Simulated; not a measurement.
Structure from Materials Project entry mp-2639 (possibly hypothetical), not relaxed further.

An input for Na3N and the output that it gave: DFT, r2SCAN, all-electron LAPW, scalar-relativistic.

Command: `dft run input.yaml --threads 1 --pin off --max-ram 4096MiB --backend cpu --events-out ev --progress --plain --runs-dir out` The run took about 32 s on 1 thread of a shared machine.

```yaml
crystal:
  lattice:
    - [4.745958, 0.0, 0.0]
    - [0.0, 4.745958, 0.0]
    - [0.0, 0.0, 4.745958]
  atoms:
    - { symbol: Na, position: [0.5, 0.0, 0.0] }
    - { symbol: Na, position: [0.0, 0.0, 0.5] }
    - { symbol: Na, position: [0.0, 0.5, 0.0] }
    - { symbol: "N", position: [0.0, 0.0, 0.0] }
kpoints:
  mp_grid: { grid: [8, 8, 8] }
  band_path:
    path:
      - [0.0, 0.0, 0.0]
      - [0.0, 0.5, 0.0]
      - [0.5, 0.5, 0.0]
      - [0.0, 0.0, 0.0]
      - [0.5, 0.5, 0.5]
      - [0.0, 0.5, 0.0]
      - [0.5, 0.5, 0.5]
      - [0.5, 0.5, 0.0]
    npoints: 8
scf:
  occupations: { method: fermi_dirac, width: 0.03 }
hamiltonian:
  xc: r2scan
  pseudopotentials: { kind: all_electron, lapw: { basis_error: 0.001 } }
output:
  forces: true
  stress: true
  eigenvalues: true
  populations: true
  dos: { projected: true, de: 0.2, e_range: [-14, 8] }
```

Output:

```
Na: projections on atomic orbitals take those of the free atom 1s2 2s2 2p6 3s1, of charge +0.00 (hamiltonian.pseudopotentials.projection_atoms)
N: projections on atomic orbitals take those of the free atom 1s2 2s2 2p3, of charge +0.00 (hamiltonian.pseudopotentials.projection_atoms)
LAPW: plane waves up to 7.838 Å⁻¹, error target 1.0e-3 eV per atom; small_component_spin mean_spin; N in spheres of 1.156 Å, 7 of its electrons in bands, Dirac shells []; Na in spheres of 1.217 Å, 9 of its electrons in bands, Dirac shells []
Engine: dft
Pseudopotentials: kind: all_electron
Pseudopotential: Na, LAPW, valence charge 9, Koelling and Harmon's equation, gaussian nucleus
Pseudopotential: N, LAPW, valence charge 7, Koelling and Harmon's equation, gaussian nucleus
Functional definition: r2SCAN
  parameter k0 = 0.174
  parameter k1 = 0.065
  parameter a1 = 4.9479
  exchange = r2scan_x(k0 = k0, k1 = k1, a1 = a1)
  correlation = r2scan_c
Crystal: 4 atoms, lattice volume = 106.899 Å³
Basis set: ecut = 234.05172783731115 eV, 895 PW (Γ), exchange–correlation at level 3
Bands: 21, of which v1, the nominal top of the filled ones, is band 17 counted from 1 (16 counted from 0)
Symmetry: 48 space group operations
Space group: Pm-3m (ITA 221), of the structure as read, at distance tolerance 4.7e-5 Å
k-points: 35 of 512
Non-local potential: Na, projectors of the file, none
Non-local potential: N, projectors of the file, none
Initial density: superposition of atomic densities (chi_scale 0.1, normalization cell, long waves kept (reshape's long-wave potential 0.04 eV rms))
Initial wavefunctions: plane waves of lowest kinetic energy (no species holds an atomic orbital)
Functional: x = r2scan, c = r2scan; τ floored in thin density (d = 2e-4 eV/Å³)
iter 1 solved again at ethr=5.30e-2 eV; its pass at ethr=1.00e-1 eV (dr2=1.80e1 eV) is discarded
SCF iter   1: F=—  HF=-14763.901253 eV  |F-HF|=—  |Δ(HF+E_count)|=         —  Δρ=7.75e-2  dr2=1.80e1  dr2_τ=1.28e0  ethr=5.30e-2  ⟨swp⟩=2.0  Hψ=4408  notcnv=0
preconditioner: auto → Resta (q_TF=auto, 2.254 Å⁻¹)  ε∞=2.1  [insulator: Δε(μ)=3.928 eV  Ē_g=8.326 eV  σ=0.030 eV  W_gap=1.00  n_scr=18 (ndim 8)  ℏωp=8.8 eV  f_vac=0.028  D(μ)=0.00/eV (n_scr^D=0)  ε∞_Penn≈2.1]
SCF iter   2: F=—  HF=-14760.226681 eV  |F-HF|=—  |Δ(HF+E_count)|=    3.67e0  Δρ=5.81e-2  dr2=7.55e0  dr2_τ=2.46e0  ethr=5.30e-2  ⟨swp⟩=3.0  Hψ=2376  notcnv=0
preconditioner: auto → LDOS  [metal: Δε(μ)=0.018 eV  Ē_g=3.526 eV  σ=0.030 eV  W_gap=0.15  n_scr=18 (ndim 8)  ℏωp=8.8 eV  f_vac=0.104  D(μ)=3.59/eV (n_scr^D=26)  β→1.0]
SCF iter   3: F=—  HF=-14757.491344 eV  |F-HF|=—  |Δ(HF+E_count)|=    2.74e0  Δρ=2.32e-2  dr2=2.25e0  dr2_τ=4.88e-3  ethr=2.22e-2  ⟨swp⟩=3.0  Hψ=2341  notcnv=0
SCF iter   4: F=—  HF=-14757.508323 eV  |F-HF|=—  |Δ(HF+E_count)|=         —  Δρ=2.50e-2  dr2=1.73e0  dr2_τ=1.02e-1  ethr=6.62e-3  ⟨swp⟩=3.0  Hψ=2415  notcnv=0
the basis was enlarged: its passes take 1.3 MiB over the memory plan, 1 of 1 planned eigensolver slots
iter 5 solved again at ethr=6.64e-5 eV; its pass at ethr=5.08e-3 eV (dr2=2.26e-2 eV) is discarded
SCF iter   5: F=—  HF=-14757.191065 eV  |F-HF|=—  |Δ(HF+E_count)|=   3.17e-1  Δρ=2.41e-3  dr2=2.30e-2  dr2_τ=3.30e-4  ethr=6.64e-5  ⟨swp⟩=2.6  Hψ=3884  notcnv=0  defer=1
SCF iter   6: F=—  HF=-14757.197354 eV  |F-HF|=—  |Δ(HF+E_count)|=   6.29e-3  Δρ=2.20e-3  dr2=1.93e-2  dr2_τ=3.28e-4  ethr=6.64e-5  ⟨swp⟩=2.4  Hψ=2256  notcnv=0
SCF iter   7: F=—  HF=-14757.194379 eV  |F-HF|=—  |Δ(HF+E_count)|=   2.98e-3  Δρ=6.21e-4  dr2=1.33e-3  dr2_τ=1.94e-5  ethr=5.69e-5  ⟨swp⟩=2.0  Hψ=2240  notcnv=0
SCF iter   8: F=—  HF=-14757.194149 eV  |F-HF|=—  |Δ(HF+E_count)|=   2.30e-4  Δρ=4.38e-5  dr2=8.61e-6  dr2_τ=3.17e-8  ethr=3.92e-6  ⟨swp⟩=2.4  Hψ=2116  notcnv=0
SCF iter   9: F=—  HF=-14757.194175 eV  |F-HF|=—  |Δ(HF+E_count)|=   2.58e-5  Δρ=8.15e-6  dr2=2.28e-7  dr2_τ=4.20e-9  ethr=2.53e-8  ⟨swp⟩=2.9  Hψ=2166  notcnv=0
SCF iter  10: F=-14757.194175 eV  HF=-14757.194175 eV  |F-HF|=3.40e-10  |Δ(HF+E_count)|=   1.49e-8  Δρ=1.66e-7  dr2=3.55e-11  dr2_τ=8.96e-12  ethr=6.69e-10  ⟨swp⟩=2.8  Hψ=2139  notcnv=0
SCF 1 converged in 10 iterations: F = -14757.194175 eV  dr2 = 3.55e-11
NSCF: frozen V_eff on 57 k-points
SCF converged after 10 iterations
Free energy (F): -14757.194175 eV
Harris-Foulkes:  -14757.194175 eV  (|F-HF|=3.40e-10)
Internal energy: -14757.192648 eV  (E = F + TS)
E sigma→0 (E₀):  -14757.193411 eV
Entropy (-TS):   -0.001527 eV (-0.382 meV/atom)
Fermi energy:    1.312058 eV
--- Per-component energies (eV) ---
  E_band       = -1498.280530
  E_kinetic    = 14761.765039
  E_xc         = -1369.509541
  E_electrostatic = -28149.448147  (all electrons and nuclei)
  E_smearing   = -0.001527  (= −TS)
  E_closure    = 0.000000  (closes the sum)
  Σ components = -14757.194175   (vs F -14757.194175, Δ=0.00e0)
  Basis errors (estimates in eV, not in F): energy 6.1e-4 per atom: plane waves 5.8e-4 (3.3e-4 summed), levels above the bands 2.2e-84, relativity 7.7e-9, radial functions 3.4e-5, core shells 2.0e-12; eigenvalues (radial functions only) 4.7e-6; not estimated: angular momenta, meshes, grids; target (lapw.basis_error) 1.0e-3; muffin-tin radii N 1.156 Å, Na 1.217 Å
--- Forces (eV/Å), atoms counted from 1 ---
  atom   1  Na    -0.00000000    -0.00000000     0.00000000
  atom   2  Na    -0.00000000     0.00000000     0.00000000
  atom   3  Na    -0.00000000     0.00000000     0.00000000
  atom   4  N     -0.00000000     0.00000000     0.00000000
  max |Σ_I F_I| component: 2.36e-30 eV/Å
--- Stress (GPa, compression-positive) ---
       -0.550271       0.000000       0.000000
        0.000000      -0.550271       0.000000
        0.000000       0.000000      -0.550271
  P = ⅓ Tr σ = -0.5503 GPa (-5.503 kbar)
--- Band table (eV; the first three rows and the last of 35) ---
  k-point 0: bands = ["-378.1254", "-52.3929", "-52.3846", "-52.3846", "-22.9072", "-22.9072", "-22.9072", "-22.8893", "-22.8893", "-22.8893", "-22.6569", "-22.6569", "-22.6569", "-10.5675", "0.7060", "1.0841", "1.0841", "1.0841", "6.7113", "6.7113", "7.8177"]
  k-point 1: bands = ["-378.1254", "-52.3926", "-52.3849", "-52.3846", "-22.9066", "-22.9063", "-22.9063", "-22.8898", "-22.8898", "-22.8895", "-22.6589", "-22.6573", "-22.6573", "-10.5538", "0.4685", "1.0956", "1.0956", "1.3620", "6.0857", "6.7997", "7.7749"]
  k-point 2: bands = ["-378.1254", "-52.3919", "-52.3856", "-52.3846", "-22.9052", "-22.9039", "-22.9039", "-22.8911", "-22.8911", "-22.8898", "-22.6636", "-22.6582", "-22.6582", "-10.5205", "0.1530", "1.1238", "1.1238", "1.8390", "5.0831", "7.0443", "7.6597"]
  k-point 34: bands = ["-378.1254", "-52.3873", "-52.3873", "-52.3873", "-22.9258", "-22.9258", "-22.9258", "-22.8669", "-22.8669", "-22.8669", "-22.7603", "-22.6246", "-22.6246", "-10.2949", "0.5848", "0.5848", "0.5848", "4.3537", "4.3537", "4.3537", "4.7980"]
--- Löwdin populations: 4 sites ---
  site symbol       q [e]
     0     Na     10.4737
     1     Na     10.4737
     2     Na     10.4737
     3      N      8.4060
  spilling = 0.004323 (of n_electrons = 40.000000)
```
